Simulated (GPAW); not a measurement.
The system is TiAl.

```
CELL_PARAMETERS angstrom
2.86726 0.00000 0.00000
-1.43363 2.48312 0.00000
0.00000 0.00000 4.67808
ATOMIC_POSITIONS crystal
Ti 0.00000 0.00000 0.00000
Al 0.33333 0.66667 0.50000
```

The cell comes from a database or a generator and needn't be the stable form of this composition.

| Quantity | Value |
| --- | --- |
| Program | GPAW 26.7.0 |
| Task | relaxation of cell and atoms |
| Functional | PBEsol |
| Dispersion | D4 |
| Potentials or basis | PAW data sets generated in the run's folder for this functional |
| Cutoff | 600 eV |
| Basis | pw |
| k mesh | 9 × 9 × 5 |
| Occupations | fermi-dirac, width 0.05 eV |
| Spin | no spin polarisation |

At the start: pressure -4.5 GPa; volume 16.65 Å³/atom.

Problem. Where does the relaxation end?

Solution. Over 5 steps the energy falls by 8.4 meV/atom and the volume is 15.97 Å³/atom (-4.1 %); space group P-6m2 (No. 187, to 0.05 Å).

Step by step:
```
step  energy change (eV)  largest force (eV/Å)  pressure (GPa)  volume (Å³)
   1              0.0000                0.0000           -4.53        33.31
   2             -0.0076                0.0000           -3.51        32.97
   3             -0.0166                0.0000            0.14        31.89
   4             -0.0167                0.0000           -0.02        31.94
   5             -0.0168                0.0000           -0.05        31.94
```

Final structure:
```cif
data_structure
_symmetry_space_group_name_H-M 'P 1'
_symmetry_Int_Tables_number 1
_cell_length_a 2.8291
_cell_length_b 2.8291
_cell_length_c 4.6085
_cell_angle_alpha 90.000
_cell_angle_beta 90.000
_cell_angle_gamma 120.000
_cell_volume 31.94
loop_
_atom_site_label
_atom_site_type_symbol
_atom_site_fract_x
_atom_site_fract_y
_atom_site_fract_z
_atom_site_occupancy
Ti1 Ti 0.00000 0.00000 0.00000 1
Al1 Al 0.33333 0.66667 0.50000 1
```

Caveat: the real-space grid changes only in steps as the cell moves; pairwise dispersion overbinds metals, which lowers pressure and volume.

Timing: the PBEsol+D4 cell relaxation behind this (2 atoms in its input) took 56 s of wall time on one thread of Arm Neoverse V2. The host was shared with other jobs, which can slow a run.
